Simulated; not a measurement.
Elastic constants of MnHg: input and output

Theory: DFT PBEsol, scalar-relativistic, plane waves, PAW.

Launched with:
```bash
dft run input.yaml --threads 1 --pin off --max-ram 3072MiB --backend cpu --events-out ev --progress --plain --runs-dir out
```

Input (bare energies are in eV):
```yaml
crystal:
  lattice:
    - [3.2407454064, 0.0, 0.0]
    - [0.0, 3.2407454064, 0.0]
    - [0.0, 0.0, 3.2407454064]
  atoms:
    - { symbol: Mn, position: [0.5, 0.5, 0.5], spin: 4.04 }
    - { symbol: Hg, position: [0.0, 0.0, 0.0] }
basis:
  ecutwfc: 420
kpoints:
  mp_grid: { grid: [12, 12, 12] }
hamiltonian:
  xc: pbesol
scf:
  occupations: { method: gaussian, width: 0.2 }
output:
  forces: true
  stress: true
  eigenvalues: true
  populations: true
magnetization:
  spin_polarized: true
elastic:
  mode: relaxed_ion
  amplitude: 0.005
```

From the output:
```
--- Elastic constants: 2 strain directions × 4 members + reference (group order 48) ---
  dense FFT box of the reference and of every strained cell: 24×24×24
  strains applied: 11, 23; error gains: componentwise 1.00 (the most a stress slope's error grows in a printed constant), spectral 1.73 (1 for all six strains in a standard setting)
  C = ∂σ_k/∂η_j (tension-positive GPa; Voigt order 11 22 33 23 13 12):
       102.440     91.926     91.926     -0.000     -0.000     -0.000
        91.926    102.440     91.926     -0.000     -0.000     -0.000
        91.926     91.926    102.440     -0.000     -0.000     -0.000
         0.000     -0.000      0.000     62.038     -0.000      0.000
        -0.000     -0.000      0.000      0.000     62.038      0.000
        -0.000      0.000      0.000      0.000     -0.000     62.038
  reference stress σ⁰ (GPa):      0.000      0.000      0.000     -0.000     -0.000      0.000
  C* (energy form; C + prestress term) asymmetry max|C*_kj − C*_jk| = 1.421e-14 GPa — a small one proves nothing (zero by symmetry where the batch's group is 432, −43m or m−3m); a large one is finite-difference/SCF noise where every solve ...
  moduli (Voigt/Reuss/Hill, GPa): K = 95.43/95.43/95.43   G = 39.33/11.66/25.49   E = 70.23   ν = 0.377
  mechanically stable: yes (min eigenvalue of sym C = 10.51 GPa)
  strain η (Voigt 11):  stress-route row diagonal C_11 = 102.44 GPa, energy-path curvature d²(F+E_count+ΔE)/dδ²/Ω₀ = 102.47 GPa
    cells at ±δ against ±2δ: C31 91.89 and 91.77 GPa, apart by 0.12 % of the column's largest entry
         δ    σ_11 (GPa) F (eV) n_scf n_hpsi n_pw
    -1.000e-2      -1.0730      -17536.0841366      12  195899    683   relax 0 steps, max|allowed force component| 1.83e-29 eV/Å
    -5.000e-3      -0.5245      -17536.0849870       7  153426    691   relax 0 steps, max|allowed force component| 4.53e-28 eV/Å
     5.000e-3       0.5002      -17536.0849928       7  157391    691   relax 0 steps, max|allowed force component| 2.52e-29 eV/Å
     1.000e-2       0.9783      -17536.0842065      12  194187    691   relax 0 steps, max|allowed force component| 2.84e-28 eV/Å
  strain η (Voigt 23):  stress-route row diagonal C_44 = 62.04 GPa, energy-path curvature d²(F+E_count+ΔE)/dδ²/Ω₀ = 62.00 GPa
    cells at ±δ against ±2δ: C44 62.02 and 61.96 GPa, apart by 0.09 % of the column's largest entry
         δ    σ_23 (GPa) F (eV) n_scf n_hpsi n_pw
    -1.000e-2      -0.6196      -17536.0846005      10  315045    691   relax 0 steps, max|allowed force component| 2.52e-29 eV/Å
    -5.000e-3      -0.3101      -17536.0850950       7  226135    691   relax 0 steps, max|allowed force component| 2.37e-29 eV/Å
     5.000e-3       0.3101      -17536.0850950       6  245664    691   relax 0 steps, max|allowed force component| 3.94e-31 eV/Å
     1.000e-2       0.6196      -17536.0846005       9  262829    691   relax 0 steps, max|allowed force component| 1.30e-29 eV/Å
--- Löwdin populations: 2 sites ---
  site symbol q [e]    m [muB]
     0     Mn     14.8946     3.8379
     1     Hg     19.3042     0.0078
  spilling = 0.022890 (of n_electrons = 35.000000)
```

It took 3 min on 1 thread of Arm Neoverse V1 (shared host), peak memory 0.65 GiB.

In a metal, frequencies and elastic constants depend on the k mesh and the smearing, soft modes and shear constants most. Spin–orbit coupling is left out, which matters for heavy elements.

The least eigenvalue is 10.5 GPa; in a metal on this mesh the verdict on stability isn't firm within about 20 GPa or a tenth of the bulk modulus.